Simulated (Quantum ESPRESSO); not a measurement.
# YN (Fm-3m) in Quantum ESPRESSO: a series of runs, part 3 of 3

Quantum ESPRESSO 7.5. The steps go on from the part before.

### Step 5. Real-space fields, vdW-DF-cx

File pw.in:

```
&CONTROL
  calculation = 'scf'
  prefix = 'pwscf'
  outdir = './tmp'
  pseudo_dir = './pseudo'
  tprnfor = .true.
  tstress = .true.
  disk_io = 'low'
/
&SYSTEM
  ibrav = 0
  A = 3.44855977
  nat = 2
  ntyp = 2
  ecutwfc = 70
  nbnd = 14
  input_dft = 'vdw-df-cx'
  occupations = 'fixed'
/
&ELECTRONS
  conv_thr = 4d-10
  electron_maxstep = 120
  mixing_beta = 0.5
/
ATOMIC_SPECIES
Y     88.9058 39_Y_11_2.1_2.4_pbe_n_v1.0.upf
N     14.0070 07_N_5_1.2_1.4_pbe_n_v1.0.upf
CELL_PARAMETERS alat
   0.0000000000    0.7071067816    0.7071067816
   0.7071067816    0.0000000000    0.7071067816
   0.7071067816    0.7071067816    0.0000000000
ATOMIC_POSITIONS alat
Y      0.0000000000    0.0000000000    0.0000000000
N      0.7071067816    0.7071067816    0.7071067816
K_POINTS automatic
9 9 9 0 0 0
```

File pp_density.in:

```
&INPUTPP
  prefix = 'pwscf'
  outdir = './tmp'
  filplot = 'density.dat'
  plot_num = 0
/
&PLOT
  nfile = 1
  filepp(1) = 'density.dat'
  iflag = 3
  output_format = 6
  fileout = 'density.cube'
/
```

File pp_potential.in:

```
&INPUTPP
  prefix = 'pwscf'
  outdir = './tmp'
  filplot = 'potential.dat'
  plot_num = 11
/
&PLOT
  nfile = 1
  filepp(1) = 'potential.dat'
  iflag = 3
  output_format = 6
  fileout = 'potential.cube'
/
```

File pp_elf.in:

```
&INPUTPP
  prefix = 'pwscf'
  outdir = './tmp'
  filplot = 'elf.dat'
  plot_num = 8
/
&PLOT
  nfile = 1
  filepp(1) = 'elf.dat'
  iflag = 3
  output_format = 6
  fileout = 'elf.cube'
/
```

File pp_potential_ks.in:

```
&INPUTPP
  prefix = 'pwscf'
  outdir = './tmp'
  filplot = 'potential_ks.dat'
  plot_num = 1
/
&PLOT
  nfile = 1
  filepp(1) = 'potential_ks.dat'
  iflag = 3
  output_format = 6
  fileout = 'potential_ks.cube'
/
```

Potentials or basis: SPMS 1.0 PBE.

On the command line:

```console
> OMP_NUM_THREADS=1 pw.x -in pw.in > pw.out
> OMP_NUM_THREADS=1 pp.x -in pp_density.in > pp_density.out
> OMP_NUM_THREADS=1 pp.x -in pp_potential.in > pp_potential.out
> OMP_NUM_THREADS=1 pp.x -in pp_elf.in > pp_elf.out
> OMP_NUM_THREADS=1 pp.x -in pp_potential_ks.in > pp_potential_ks.out
```

pw.out:

```text
This program is part of the open-source Quantum ESPRESSO suite
     for quantum simulation of materials; please cite
         "P. Giannozzi et al., J. Phys.:Condens. Matter 21 395502 (2009);
         "P. Giannozzi et al., J. Phys.:Condens. Matter 29 465901 (2017);
         "P. Giannozzi et al., J. Chem. Phys. 152 154105 (2020);
     in publications or presentations arising from this work. More details at

     IMPORTANT: XC functional enforced from input :
     Exchange-correlation= VDW-DF-CX
                           (   1   4  27   0   1   0   0)
     Any further DFT definition will be discarded
     Please, verify this is what you really want

     Message from routine setup:
     using ibrav=0 with symmetry is DISCOURAGED, use correct ibrav instead

     G-vector sticks info
     --------------------
     sticks:   dense  smooth     PW     G-vecs:    dense   smooth      PW
     Sum         823     823    253                15473    15473    2637

     Using Slab Decomposition

     bravais-lattice index     =            0
     lattice parameter (alat)  =       6.5168  a.u.
     unit-cell volume          =     195.7018 (a.u.)^3
     number of atoms/cell      =            2
     number of atomic types    =            2
     number of electrons       =        16.00
     number of Kohn-Sham states=           14
     kinetic-energy cutoff     =      70.0000  Ry
     charge density cutoff     =     280.0000  Ry
     scf convergence threshold =      4.0E-10
     mixing beta               =       0.5000
     number of iterations used =            8  plain     mixing
     Exchange-correlation= VDW-DF-CX
[... 120 lines left out ...]
     %  * Unscreened and range-separated hybrid vdW-DF2-b86r functionals    %
     %    DOI: 10.1063/1.4986522 and DOI: 10.1103/PhysRevX.12.041003        %
     %    use with input_dft = 'vdW-DF2-br0' and 'vdW-DF2-ahbr'             %
     %                                                                      %
     %%%%%%%%%%%%%%%%%%%%%%%%%%%%%%%%%%%%%%%%%%%%%%%%%%%%%%%%%%%%%%%%%%%%%%%%

     Starting wfcs are   14 randomized atomic wfcs

     Self-consistent Calculation

     iteration #  1     ecut=    70.00 Ry     beta= 0.50
     Davidson diagonalization with overlap
     ethr =  1.00E-02,  avg # of iterations =  2.9

     total energy              =    -102.97418360 Ry
     estimated scf accuracy    <       0.72498234 Ry
[... 71 lines left out ...]
     iteration # 12     ecut=    70.00 Ry     beta= 0.50
     Davidson diagonalization with overlap
     ethr =  4.62E-12,  avg # of iterations =  1.7

     End of self-consistent calculation

          k = 0.0000 0.0000 0.0000 (  1917 PWs)   bands (ev):

   -28.6195  -8.2859  -8.2859  -8.2859  -0.8226  12.0905  12.0905  12.0905
    15.1928  15.1928  15.1928  16.2974  17.2322  17.2322
[... 168 lines left out ...]
   -28.4566  -8.9972  -8.8425  -8.6554   0.1307   9.7986  10.4627  10.5624
    15.5698  16.7341  19.4977  19.8790  21.0993  24.4582

     highest occupied, lowest unoccupied level (ev):    12.0905   12.2693

!    total energy              =    -103.26430451 Ry
     estimated scf accuracy    <          8.5E-11 Ry

     The total energy is the sum of the following terms:
     one-electron contribution =      -8.37221858 Ry
     hartree contribution      =      13.01916342 Ry
     xc contribution           =     -22.27281188 Ry
     ewald contribution        =     -85.63843747 Ry

     convergence has been achieved in  12 iterations

     Forces acting on atoms (cartesian axes, Ry/au):

     atom    1 type  1   force =     0.00000000    0.00000000    0.00000000
     atom    2 type  2   force =     0.00000000    0.00000000   -0.00000000

     Total force =     0.000000     Total SCF correction =     0.000000

     Computing stress (Cartesian axis) and pressure

          total   stress  (Ry/bohr**3)                   (kbar)     P=      -11.95
  -0.00008122  -0.00000000  -0.00000000          -11.95       -0.00       -0.00
  -0.00000000  -0.00008122  -0.00000000           -0.00      -11.95       -0.00
  -0.00000000  -0.00000000  -0.00008122           -0.00       -0.00      -11.95

=------------------------------------------------------------------------------=
   JOB DONE.
=------------------------------------------------------------------------------=
```

pp_density.out:

```text
This program is part of the open-source Quantum ESPRESSO suite
     for quantum simulation of materials; please cite
         "P. Giannozzi et al., J. Phys.:Condens. Matter 21 395502 (2009);
         "P. Giannozzi et al., J. Phys.:Condens. Matter 29 465901 (2017);
         "P. Giannozzi et al., J. Chem. Phys. 152 154105 (2020);
     in publications or presentations arising from this work. More details at

[... 48 lines left out ...]
     Writing data to file  density.dat
     Reading data from file  density.dat

     Writing data to be plotted to file density.cube
     Plot Type: 3D                     Output format: Gaussian cube

=------------------------------------------------------------------------------=
   JOB DONE.
=------------------------------------------------------------------------------=
```

Run time: 4.9 min. Hardware: 1 thread of INTEL XEON PLATINUM 8581C at 2.30GHz (Emerald Rapids), shared host; peak memory 0.09 GiB.

What came out:

- Free energy: -1404.9824 eV
- Band gap on the k mesh: 0.18 eV, indirect (least direct gap 0.59 eV)

Caveat: the potentials were made for another functional, which shifts forces and pressure; the cutoff is too short for stress, so the log's stress isn't used; an odd mesh through Γ misses points on the zone boundary, where band edges often lie.

### Step 6. The runs side by side

```tsv
task	level	potentials or basis	spin	cell	k mesh	cutoff (eV)	smearing	mixing beta	dos occupations	nosym	noinv	other keys	gap on the mesh (eV)	pressure (GPa)
band structure	PBEsol+D3(BJ)	GBRV 1.5 LDA	off	as given	9 × 9 × 9	612	gaussian 0.01 eV	0.05	-	-	-	smearing = gaussian; width = 0.01; mixing_beta = 0.05	0.19	-6.2
projected density of states	EV93	SSSP 1.3 efficiency PBE	off	volume scaled by 1.08	9 × 9 × 9	816	cold 0.2 eV	0.5	tetrahedra_opt	-	-	-	0.90	10.5
optical spectrum	N12	PseudoDojo 0.5 SR PBE stringent	collinear, ferromagnetic start	as given	6 × 6 × 6	1143	fermi-dirac 0.05 eV	0.3	-	yes	yes	-	0.05	-1.5
real-space fields	vdW-DF-cx	SPMS 1.0 PBE	off	as given	9 × 9 × 9	952	fixed	0.5	-	-	-	-	0.18	-
```

Caveats: the potentials were made for another functional, which shifts forces and pressure; an odd mesh through Γ misses points on the zone boundary, where band edges often lie (some runs); the potentials were made for a functional far from this one (some runs); this smearing can shift energies of a crystal with a gap (some runs); the program leaves the non-local potential out of the optical matrix elements, which shifts intensities by tens of percent (some runs); spectra need much finer meshes, so this one isn't converged (some runs); independent-particle spectra lack excitons (some runs).

Absolute energies hang on the potentials; compare differences alone.
